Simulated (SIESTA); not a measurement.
AlAs:

```
As Al
1.0
     0.00000    2.83040    2.83040
     2.83040    0.00000    2.83040
     2.83040    2.83040    0.00000
As Al
1 1
Direct
  0.75000 0.75000 0.75000
  0.00000 0.00000 0.00000
```

Base run:

- Program: SIESTA 5.4.2
- Functional: PBEsol
- Potentials or basis: PseudoDojo 0.4 standard (PBEsol files)
- Basis: DZP (energy shift 0.003 Ry; two zetas on semicore shells)
- Grid cutoff: 500 Ry
- Energy shift: 0.003 Ry
- k mesh: 8 × 8 × 8
- Occupations: fermi-dirac, width 0.05 eV
- Spin: no spin polarisation

Its results: band gap on the k mesh 1.45 eV, indirect (least direct gap 2.22 eV); pressure 1.4 GPa.

Question: The run is repeated on the same cell with these changes: functional from PBEsol to AM05. What comes out?

Answer: Band gap on the k mesh 1.53 eV, indirect (least direct gap 2.26 eV); pressure 1.4 GPa.

Caveats: the basis of atomic orbitals isn't converged, which shifts pressures, moduli and gaps; the potentials were made for another functional, which shifts forces and pressure (some runs).

Wall-clock times with 2 atoms in the input: AM05 band structure, 28 s on one thread of AMD EPYC 9R45 (Zen 5); PBEsol single point, 44 s on one thread of Arm Neoverse V1. Launch command of the longer: `siesta AlAs.fdf > AlAs.out 2>&1`. Each time covers all that its run computed. The hosts were shared, so the times are rough.
